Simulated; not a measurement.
# TiC (Fm-3m): a series of runs

One crystal, TiC, is run at these levels: PBEsol+U, PBE0; tasks: band structure, single point, equation of state.

All numbers are computed with an electronic-structure code; they aren't measurements. Logs are shortened: lines on timing, memory, paths and dates and some standing lists are left out, and cuts for length are marked.

**1. The crystal as given**

Symmetry: Fm-3m, No. 225, cubic system. Conventional cell: a = 4.331 Å, b = 4.331 Å, c = 4.331 Å, α = 90.00°, β = 90.00°, γ = 90.00°. Ti (site symmetry m-3m) is surrounded by 6 C at 2.17 Å. C (site symmetry m-3m) is surrounded by 6 Ti at 2.17 Å.

The cell is a database's computed one.

**2. Band structure, PBEsol+U**

Contents of input.yaml:

```yaml
crystal:
  lattice:
    - [0.0, 2.1657188437, 2.1657188437]
    - [2.1657188437, 0.0, 2.1657188437]
    - [2.1657188437, 2.1657188437, 0.0]
  atoms:
    - { symbol: Ti, position: [0.0, 0.0, 0.0] }
    - { symbol: C, position: [0.5, 0.5, 0.5] }
hamiltonian:
  xc: pbesol
  pseudopotentials: { kind: paw }
  hubbard: { sites: [{ species: Ti, l: d, u_eff: 8.0 }] }
kpoints:
  mp_grid: { grid: [11, 11, 11] }
  band_path:
    path:
      - [[0.0, 0.0, 0.0], [0.5, 0.0, 0.5], [0.5, 0.25, 0.75], [0.375, 0.375, 0.75], [0.0, 0.0, 0.0], [0.5, 0.5, 0.5], [0.625, 0.25, 0.625], [0.5, 0.25, 0.75], [0.5, 0.5, 0.5], [0.375, 0.375, 0.75]]
      - [[0.625, 0.25, 0.625], [0.5, 0.0, 0.5]]
    npoints: 14
scf:
  occupations: { method: fermi_dirac, width: 0.05 }
  n_extra_bands: 6
output:
  forces: true
  stress: true
  eigenvalues: true
  fatbands: false
  write_density: true
  write_potential: true
  elf: true
  volumetric_format: npy
```

Potentials or basis: built-in PAW.

Started as:

```console
> dft run input.yaml --threads 2 --pin off --max-ram 5632MiB --backend cpu --events-out ev --progress --plain --runs-dir out
```

Standard output:

```text
Warning: RAYON_NUM_THREADS=2 ignored (pool sized by the plan → 2); use --threads N
Ti: projections on atomic orbitals take those of the free atom [Ne] 3s2 3p6 3d2 4s2, of charge +0.00 (hamiltonian.pseudopotentials.projection_atoms); the dataset's partial waves leave at most 4.1e-7 of an orbital's norm unspanned inside its sphere
C: projections on atomic orbitals take those of the free atom [He] 2s2 2p2, of charge +0.00 (hamiltonian.pseudopotentials.projection_atoms); the dataset's partial waves leave at most 3.7e-9 of an orbital's norm unspanned inside its sphere
scf.n_extra_bands = 6 over 8 filled bands (N_el = 16.0): the run solves 14 bands
Engine: dft, aarch64-unknown-linux-gnu
Pseudopotentials: kind: paw
Pseudopotential: Ti, paw, valence charge 12, recommended cutoff 420 eV (normal), Ti.paw
Pseudopotential: C, paw, valence charge 4, recommended cutoff 420 eV (normal), C.paw
Functional definition: PBEsol
  exchange = pbesol_x
  correlation = pbesol_c
Crystal: 2 atoms, lattice volume = 20.316 Å³
Basis set: ecut = 420 eV, 411 PW (Γ), exchange–correlation on 48×48×48 points (8 copies of the dense FFT grid, shifted against one another)
Bands: 14, of which v1, the nominal top of the filled ones, is band 8 counted from 1 (7 counted from 0)
Symmetry: 48 space group operations
Space group: Fm-3m (ITA 225), of the structure as read, at distance tolerance 2.7e-5 Å
k-points: 56 of 1331
Non-local potential: Ti, projectors of the file, l = 0: 3, l = 1: 2, l = 2: 3, l = 3: 1
Non-local potential: C, projectors of the file, l = 0: 2, l = 1: 2, l = 2: 1
PAW form: soft (Blöchl's): semilocal exchange-correlation on the pseudo side does not see the compensation charge
PAW frozen core: Ti, regenerated for the run's functional, and the local potential with it (the file was generated under x = pbe(κ = 0.804, μ = 0.2195149727645171), c = pbe(β = 0.06672455060314922))
PAW frozen core: C, regenerated for the run's functional, and the local potential with it (the file was generated under x = pbe(κ = 0.804, μ = 0.2195149727645171), c = pbe(β = 0.06672455060314922))
PAW one-centre angular grid: Ti, 590 points (default); XC on 64 Gauss nodes
PAW one-centre angular grid: C, 110 points (default); XC on 64 Gauss nodes
Initial density: superposition of atomic densities (chi_scale 0.1, normalization cell, long waves kept (reshape's long-wave potential 0.00 eV rms))
Initial wavefunctions: pseudopotential atomic-orbital guess
Functional: x = pbesol(κ = 0.804, μ = 0.12345679012345678), c = pbesol(β = 0.046)
SCF iter   1: F=—  HF=-2717.572380 eV  |F-HF|=—  |Δ(HF+E_count)|=         —  Δρ=2.16e-1  dr2=1.26e1  ethr=3.10e-3  ⟨swp⟩=4.6  Hψ=3545  notcnv=0
preconditioner: auto → none  [insulator: Δε(μ)=0.578 eV  Ē_g=11.903 eV  σ=0.050 eV  W_gap=0.99  n_scr=8 (ndim 8)  ℏωp=23.3 eV  f_vac=0.000  D(μ)=0.00/eV (n_scr^D=0)  ε∞_Penn≈4.8]
SCF iter   2: F=—  HF=-2717.244706 eV  |F-HF|=—  |Δ(HF+E_count)|=   3.28e-1  Δρ=2.51e-1  dr2=1.51e1  ethr=3.10e-3  ⟨swp⟩=4.0  Hψ=2367  notcnv=0  defer=59
SCF iter   3: F=—  HF=-2714.778560 eV  |F-HF|=—  |Δ(HF+E_count)|=    2.47e0  Δρ=3.20e-2  dr2=9.10e-2  ethr=3.10e-3  ⟨swp⟩=3.4  Hψ=1888  notcnv=0  defer=55
SCF iter   4: F=—  HF=-2714.939007 eV  |F-HF|=—  |Δ(HF+E_count)|=   1.60e-1  Δρ=2.61e-2  dr2=1.06e-1  ethr=5.69e-4  ⟨swp⟩=2.8  Hψ=1623  notcnv=0  defer=56
SCF iter   5: F=—  HF=-2715.070798 eV  |F-HF|=—  |Δ(HF+E_count)|=   1.32e-1  Δρ=2.56e-2  dr2=1.44e-1  ethr=5.69e-4  ⟨swp⟩=2.1  Hψ=1252  notcnv=0  defer=55
SCF iter   6: F=—  HF=-2715.034722 eV  |F-HF|=—  |Δ(HF+E_count)|=   3.61e-2  Δρ=3.63e-3  dr2=2.75e-3  ethr=5.69e-4  ⟨swp⟩=3.0  Hψ=1767  notcnv=0  defer=47
SCF iter   7: F=—  HF=-2715.034614 eV  |F-HF|=—  |Δ(HF+E_count)|=   1.08e-4  Δρ=3.26e-3  dr2=2.48e-3  ethr=1.72e-5  ⟨swp⟩=1.0  Hψ=745  notcnv=0  defer=47
SCF iter   8: F=—  HF=-2715.034011 eV  |F-HF|=—  |Δ(HF+E_count)|=   6.03e-4  Δρ=5.41e-4  dr2=6.66e-5  ethr=1.55e-5  ⟨swp⟩=2.9  Hψ=1375  notcnv=0  defer=47
SCF iter   9: F=—  HF=-2715.034000 eV  |F-HF|=—  |Δ(HF+E_count)|=   1.10e-5  Δρ=9.87e-5  dr2=2.13e-6  ethr=4.17e-7  ⟨swp⟩=1.5  Hψ=928  notcnv=0  defer=48
SCF iter  10: F=-2715.033999 eV  HF=-2715.033999 eV  |F-HF|=1.80e-10  |Δ(HF+E_count)|=   5.65e-7  Δρ=2.20e-6  dr2=4.94e-10  ethr=6.25e-10  ⟨swp⟩=8.8  Hψ=4563  notcnv=0
SCF 1 converged in 10 iterations: F = -2715.033999 eV  dr2 = 4.94e-10
NSCF: frozen V_eff on 142 k-points
SCF converged after 10 iterations
Free energy (F): -2715.033999 eV
Harris-Foulkes:  -2715.033999 eV  (|F-HF|=1.80e-10)
Internal energy: -2715.033081 eV  (E = F + TS)
E sigma→0 (E₀):  -2715.033540 eV
Entropy (-TS):   -0.000918 eV (-0.459 meV/atom)
Fermi energy:    16.111067 eV
--- Per-component energies (eV) ---
  E_band       = -112.010298
  E_kinetic    = 362.939203
  E_local      = -769.061445  (includes V_loc(G=0)·N_el)
  E_nonlocal   = 31.199605
  E_hartree    = 308.246556
  E_xc         = -146.909170
  E_vxc        = -184.158276  (∫ρ·V_xc dr)
  E_hubbard    = 6.698636  (on-site DFT+U / exact-exchange correction)
  E_vhub       = 3.542223  (the Hubbard potential's part of the band-sum identity)
  E_paw        = -1115.043163  (= ΣΔE_a)
  E_vpaw       = -172.965302  (= ΣTr[D̂ρ^β])
  E_aug_tail   = 0.000143  (compensation charges beyond the density's cutoff)
  E_ewald      = -1393.263931
  E_core_change = 0.160485  (= ΣΔE_core)
  E_smearing   = -0.000918  (= −TS)
  E_closure    = 0.000000  (closes the sum)
  Σ components = -2715.033999   (vs F -2715.033999, Δ=0.00e0)
--- Forces (eV/Å), atoms counted from 1 ---
  atom   1  Ti    -0.00000000     0.00000000    -0.00000000
  atom   2  C      0.00000000    -0.00000000     0.00000000
  max |Σ_I F_I| component: 5.72e-30 eV/Å
--- Stress (GPa, compression-positive) ---
       10.179420      -0.000000      -0.000000
        0.000000      10.179420       0.000000
       -0.000000       0.000000      10.179420
  P = ⅓ Tr σ = 10.1794 GPa (101.794 kbar)
--- Band table (eV; the first three rows and the last of 56) ---
  k-point 0: bands = ["-42.6122", "-18.6993", "-18.6993", "-18.6993", "2.5872", "16.4240", "16.4240", "16.9789", "16.9789", "16.9789", "17.5954", "17.5954", "17.5954", "25.4384"]
  k-point 1: bands = ["-42.6064", "-18.7374", "-18.7029", "-18.7029", "2.7779", "15.3554", "15.3554", "15.9220", "17.5320", "17.5320", "18.2018", "18.3707", "18.3707", "25.7744"]
  k-point 2: bands = ["-42.5893", "-18.8392", "-18.7128", "-18.7128", "3.3304", "14.2118", "14.2118", "14.3216", "17.9415", "17.9415", "18.7131", "19.8304", "19.8304", "26.2502"]
  k-point 55: bands = ["-42.5177", "-18.9952", "-18.9741", "-18.8522", "5.8529", "12.0588", "12.2375", "12.7025", "18.7814", "19.3743", "19.8262", "19.9733", "20.2838", "28.1369"]
Occupation matrices written to <dir>
```

Run time: 2.3 s. Hardware: 2 threads of Arm Neoverse V1, shared host; peak memory 0.3 GiB.

What came out:

```
Free energy            : -2715.0340 eV
Pressure               : 10.2 GPa
Band gap on the k mesh : none (metal or under the smearing width)
```

Levels at the corners of the path, in eV from the Fermi level:
| point | band 4 | band 5 | band 6 | band 7 | band 8 | band 9 | band 10 | band 11 | band 12 | band 13 |
| --- | --- | --- | --- | --- | --- | --- | --- | --- | --- | --- |
| Γ | -34.81 | -13.52 | 0.31 | 0.31 | 0.87 | 0.87 | 0.87 | 1.48 | 1.48 | 1.48 |
| X | -34.97 | -10.85 | -4.69 | -1.02 | -1.02 | -0.72 | 1.26 | 4.16 | 4.16 | 4.21 |
| W | -34.98 | -10.27 | -3.78 | -3.74 | -3.74 | 3.02 | 3.02 | 3.56 | 3.70 | 4.17 |
| K | -34.93 | -10.35 | -4.22 | -4.00 | -2.78 | 1.68 | 3.80 | 3.97 | 4.05 | 4.16 |
| Γ | -34.81 | -13.52 | 0.31 | 0.31 | 0.87 | 0.87 | 0.87 | 1.48 | 1.48 | 1.48 |
| L | -34.86 | -9.86 | -6.42 | -3.79 | -3.79 | 3.38 | 3.38 | 4.16 | 6.74 | 6.98 |
| U | -34.93 | -10.35 | -4.22 | -4.00 | -2.78 | 1.68 | 3.80 | 3.97 | 4.05 | 4.16 |
| W | -34.98 | -10.27 | -3.78 | -3.74 | -3.74 | 3.02 | 3.02 | 3.56 | 3.70 | 4.17 |
| L | -34.86 | -9.86 | -6.42 | -3.79 | -3.79 | 3.38 | 3.38 | 4.16 | 6.74 | 6.98 |
| K | -34.93 | -10.35 | -4.22 | -4.00 | -2.78 | 1.68 | 3.80 | 3.97 | 4.05 | 4.16 |
| U | -34.93 | -10.35 | -4.22 | -4.00 | -2.78 | 1.68 | 3.80 | 3.97 | 4.05 | 4.16 |
| X | -34.97 | -10.85 | -4.69 | -1.02 | -1.02 | -0.72 | 1.26 | 4.16 | 4.16 | 4.21 |

Eigenvalues of the final occupation matrices:
```tsv
site	spin	trace	eigenvalues
site 1	1	1.23	0.14 0.14 0.14 0.41 0.41
```

Caveat: U without spin polarisation on a metal has little footing; the PAW data sets come from PBE, with cores solved anew for the run's functional, which leaves a small shift of forces and pressure; the U is typed as a test and isn't derived for this compound.

[end of part 1 of 2]
